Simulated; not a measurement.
Molecular dynamics on a 2×2×1 supercell (12 atoms) of CdI₂ (P-3m1), relaxed with r2SCAN+rVV10. Forces come from r2SCAN: a Langevin thermostat at fixed volume, 200 K, steps of 1 fs. Computed, non-magnetic; the trajectory is short and the cell small, so nothing here is a converged average.

```yaml
crystal:
  lattice:
    - [8.4967137897, -1.0e-10, 0.0]
    - [-4.2483568948, 7.3583699906, 0.0]
    - [0.0, 0.0, 6.8844151716]
  atoms:
    - { symbol: Cd, position: [0.0, 0.0, 0.0] }
    - { symbol: I, position: [0.1666666667, 0.3333333333, 0.249559232] }
    - { symbol: I, position: [0.3333333333, 0.1666666667, 0.750440768] }
    - { symbol: Cd, position: [0.0, 0.5, 0.0] }
    - { symbol: I, position: [0.1666666667, 0.8333333333, 0.249559232] }
    - { symbol: I, position: [0.3333333333, 0.6666666667, 0.750440768] }
    - { symbol: Cd, position: [0.5, 0.0, 0.0] }
    - { symbol: I, position: [0.6666666667, 0.3333333333, 0.249559232] }
    - { symbol: I, position: [0.8333333333, 0.1666666667, 0.750440768] }
    - { symbol: Cd, position: [0.5, 0.5, 0.0] }
    - { symbol: I, position: [0.6666666667, 0.8333333333, 0.249559232] }
    - { symbol: I, position: [0.8333333333, 0.6666666667, 0.750440768] }
kpoints:
  mp_grid: { grid: [3, 3, 2] }
hamiltonian:
  xc: r2scan
scf:
  occupations: { method: fermi_dirac, width: 0.02 }
md:
  ensemble: nvt_langevin
  temperature: 200
  timestep: 1.0
  n_steps: 20
  initial_velocities: maxwell_boltzmann
  seed: 8202
```

Run as `dft run input.yaml --threads 4 --pin off --max-ram 3686MiB --backend cpu --events-out ev --progress --plain --runs-dir out`. It ended after 7.7 min on 4 threads of Arm Neoverse N1, with other jobs on the host; peak host memory 2.7 GiB.

```
step  t (fs)  T (K)  free energy F from step 0 (meV/atom)  kinetic energy (meV/atom)  largest force (eV/Å)
   0       0    183                                   0.0                       23.7                  0.00
   1       1    169                                   0.0                       21.9                  0.01
   2       2    174                                   0.0                       22.5                  0.02
   3       3    180                                   0.1                       23.3                  0.04
   4       4    187                                   0.1                       24.1                  0.05
   5       5    182                                   0.2                       23.5                  0.06
   6       6    189                                   0.2                       24.4                  0.07
   7       7    192                                   0.3                       24.8                  0.08
   8       8    185                                   0.4                       23.9                  0.10
   9       9    176                                   0.5                       22.8                  0.11
  10      10    176                                   0.7                       22.7                  0.12
```

The temperature starts at 183 K, is lowest at step 1 (169 K, 1 fs) and ends at 176 K. By the last step the atoms have moved 0.02 Å in the root mean square, the drift of the whole cell taken out, 0.03 Å at most. The job's limit cut the run after 10 of 20 steps.

Positions (Å) and forces (eV/Å) at step 10:
```
Cd   0.007  -0.020  -0.001     0.007   0.066   0.087
I    0.019   2.458   1.717    -0.059  -0.028  -0.014
I    2.112   1.220   5.159     0.050  -0.004   0.013
Cd  -2.138   3.680   0.004     0.074   0.039   0.009
I   -2.132   6.120   1.735     0.051   0.017  -0.073
I    0.007   4.906   5.169    -0.035   0.004   0.028
Cd   4.265   0.007  -0.011    -0.069  -0.087   0.030
I    4.241   2.442   1.702     0.024   0.009   0.080
I    6.377   1.230   5.187    -0.001   0.036  -0.086
Cd   2.131   3.664  -0.001    -0.049   0.049  -0.013
I    2.129   6.133   1.727    -0.018   0.000  -0.024
I    4.236   4.930   5.169     0.025  -0.101  -0.038
```
